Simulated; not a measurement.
Starting structure, Au put at a bridge In-P site (InP, Fm-3m (No. 225), (1 0 0) face):

```yaml
crystal:
  lattice:
    - [3.86019, 0.00000, 0.00000]
    - [0.00000, 3.86019, 0.00000]
    - [0.00000, 0.00000, 24.45913]
  atoms:
    - { symbol: In, position: [0.50000, 0.50000, 0.34752] }
    - { symbol: P, position: [0.00000, 0.00000, 0.34752] }
    - { symbol: In, position: [0.00000, 0.00000, 0.45955] }
    - { symbol: P, position: [0.50000, 0.50000, 0.45732] }
    - { symbol: In, position: [0.50000, 0.50000, 0.56593] }
    - { symbol: P, position: [0.00000, 0.00000, 0.57221] }
    - { symbol: Au, position: [0.75000, 0.25000, 0.66543] }
```

Theory: DFT PBEsol, scalar-relativistic, plane waves, PAW. Plane waves to 420 eV, a k mesh through Γ of 8×8×1 on the computed 7-atom cell and Gaussian smearing (0.10 eV); no spin polarisation. A dipole correction removes the field between periodic images along c.

Atoms 1, 2 (counted from 1) are held. The cell is fixed. Force threshold 0.03 eV/Å.

| step | E − E_final (eV) | largest force (eV/Å) |
| --- | --- | --- |
| 1 | 0.382 | 1.157 |
| 2 | 0.097 | 0.610 |
| 3 | 0.072 | 1.198 |
| 4 | 0.015 | 0.238 |
| 5 | 0.002 | 0.038 |
| 6 | 0.000 | 0.038 |
| 7 | 0.000 | 0.011 |

(1) What is the final structure?

The end is the local minimum or symmetric point that this start leads to. The slab is only 5.5 Å thick, so the energy isn't converged with thickness.

Spin–orbit coupling is left out, which can shift energies with elements as heavy as these.

Results:

(1)
```xyz
7
Lattice="3.8602 0.0000 0.0000 0.0000 3.8602 0.0000 0.0000 0.0000 24.4591" Properties=species:S:1:pos:R:3 pbc="T T T"
In    1.9301    1.9301    8.5000
P     0.0000    0.0000    8.5000
In   -0.0013    0.0013   11.1285
P     1.9210    1.9392   11.3542
In    1.9868    1.8734   13.9504
P     0.1506   -0.1506   14.0954
Au    3.2151    0.6451   16.1122
```

The reference crystal is the rock-salt form of InP, which isn't its usual structure.

Cost: 1 run of about 3.9 core-minutes, on Intel Xeon Platinum 8259CL (Skylake/Cascade Lake) (shared hosts).